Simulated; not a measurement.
# CdTe: stiffness from a series of strains

```
CELL_PARAMETERS angstrom
4.63327 0.00000 0.00000
-2.31663 4.01253 0.00000
0.00000 0.00000 7.60243
ATOMIC_POSITIONS crystal
Cd 0.33333 0.66667 0.00036
Cd 0.66667 0.33333 0.50036
Te 0.33333 0.66667 0.37464
Te 0.66667 0.33333 0.87464
```

Atom numbers follow the list: Cd1, Cd2, Te3, Te4.

The cell is the one relaxed in the Materials Project (mp-12779), not relaxed further here; entries there can be hypothetical.

Spin–orbit coupling is left out, though it moves levels of the heavy atoms by tenths of an eV or more.

The calculation used DFT, PBEsol, all-electron LAPW, scalar-relativistic.

Sampling and basis: a Γ-centred 8×8×4 k mesh, Fermi–Dirac smearing of 0.01 eV, basis error target 0.5 meV/atom, no spin polarisation.

The strain is applied along the Cartesian axes of the cell as listed (γ is the engineering shear, twice εxy = εyz = εzx). Fractional coordinates are held (clamped ions).

σ is the change of stress from the unstrained cell, whose pressure is -1.26 GPa (positive in compression); in σ tension is positive, so slopes are stress–strain coefficients at that pressure.

Only quantities that a quadratic follows smoothly over the whole series are listed; rougher ones are left out.

```
      γ  σxy (GPa)  σyz (GPa)
-0.0300      -0.79      -0.52
-0.0200      -0.52      -0.34
-0.0100      -0.26      -0.17
 0.0000       0.00       0.00
 0.0200       0.51       0.33
 0.0300       0.76       0.49
```

(1) Fit the series and read off the stiffness at zero strain.

(2) One run, at γ = 0.0100, is withheld. Predict its row.

Answers

(1) Least-squares fits y = p0 + p1 x + p2 x² to the rows give σxy (GPa): p1 = 25.8, p2 = -17; σyz (GPa): p1 = 16.8, p2 = -17.

(2) The fits give 0.26, 0.17; the run gave 0.26, 0.17.

Run times: 7 timed runs behind this (inputs of 4 atoms) took 3.5 to 4.2 min of wall time each (median 3.6 min), on one thread of Arm Neoverse V2 or Intel Xeon 6975P-C (Granite Rapids). Launch command: `dft run input.yaml --threads 1 --pin off --max-ram 6144MiB --backend cpu --events-out ev --progress --plain --runs-dir out`. The hosts were shared with other jobs. The program was a development build.
